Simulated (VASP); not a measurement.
Set up this calculation in VASP 6.6.1, as the native input.

```yaml
Task: relaxation of cell and atoms
Functional: LDA
Potentials_or_basis: VASP PAW LDA potentials, release 64 (Si, O)
Cutoff: 600 eV
k_mesh: 6 × 6 × 5
Occupations: gaussian, width 0.03 eV
Spin: no spin polarisation
Further_INCAR_settings: ALGO = Normal; EDIFF = 1e-06; IBRION = 2; EDIFFG = -0.01; NSW = 90; ISIF = 3
```

The structure of SiO2 (Quartz) lies in POSCAR:

```
SiO2
1.0
    4.9158000000      0.0000000000      0.0000000000
   -2.4579000000      4.2572076799      0.0000000000
    0.0000000000      0.0000000000      5.4091000000
Si O
3 6
Direct
    0.5303000000      0.0000000000      0.3333333333
    0.0000000000      0.5303000000      0.6666666667
    0.4697000000      0.4697000000      0.0000000000
    0.1462000000      0.4142000000      0.8810000000
    0.5858000000      0.7320000000      0.2143333333
    0.2680000000      0.8538000000      0.5476666667
    0.4142000000      0.1462000000      0.1190000000
    0.7320000000      0.5858000000      0.7856666667
    0.8538000000      0.2680000000      0.4523333333
```

The input as run:

INCAR

```
  ALGO = Normal
  EDIFF = 1E-6
  EDIFFG = -0.01
  ENCUT = 600
  IBRION = 2
  ISIF = 3
  ISMEAR = 0
  KPAR = 4
  LASPH = T
  LCHARG = F
  LREAL = F
  LWAVE = F
  NELM = 80
  NSW = 90
  PREC = Accurate
  SIGMA = 0.03
```

KPOINTS

```
k-points
0
Gamma
  6 6 5
```

Potentials or basis: VASP PAW LDA potentials, release 64 (Si, O).

Run with:

```sh
$ cat potpaw_LDA.64/Si/POTCAR potpaw_LDA.64/O/POTCAR > POTCAR
$ mpirun -np 4 vasp_std > vasp.out
```

Results of the run:

The relaxed volume is 12.20 Å³/atom, the relaxed cell is a = 4.862 Å, b = 4.862 Å, c = 5.365 Å, α = 90.00°, β = 90.00°, γ = 120.00° and the space group after relaxing (to 0.05 Å) is P3_121 (No. 152). The energy gained by relaxing is 1.4 meV/atom and the ionic steps are 28. The pressure after relaxing is 0.1 GPa and the largest force after relaxing is 0.008 eV/Å. The band gap on the k mesh is 5.83 eV, indirect (least direct gap 6.12 eV).

Caveat: an odd mesh through Γ misses points on the zone boundary, where band edges often lie.

Wall time 6.1 min on 4 MPI ranks on Intel(R) Xeon(R) Platinum 8259CL CPU @ 2.50GHz (Skylake/Cascade Lake) (shared host), peak memory 0.26 GiB a rank.
